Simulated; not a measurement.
# ZrC: the effect of functional

Crystal: ZrC.

```
Zr C
1.0
     0.00000    2.39612    2.39612
     2.39612    0.00000    2.39612
     2.39612    2.39612    0.00000
Zr C
1 1
Direct
  0.50000 0.50000 0.50000
  0.00000 0.00000 0.00000
```

The cell isn't the ideal one: volume scaled by 1.04.

Alike in all runs:

* Program: an electronic-structure code
* Task: single point
* Potentials or basis: all-electron LAPW, scalar-relativistic
* Basis error allowed: 0.001 eV/atom
* k mesh: 10 × 10 × 10
* Occupations: fermi-dirac, width 0.05 eV
* Spin: no spin polarisation

```csv
functional,cutoff,pressure (GPa)
LDA,247 eV (chosen from the basis error),?
PBEsol,248 eV (chosen from the basis error),-15.7
r2SCAN,248 eV (chosen from the basis error),-10.5
```

Q: What does the run with functional LDA give?

A: Pressure -19.4 GPa.

Run times: 3 timed runs behind this (inputs of 2 atoms) needed 9.7 to 14 s of wall time each, on one thread of AMD EPYC 7R43 (Zen 3). The hosts were shared with other jobs. The program was a development build.
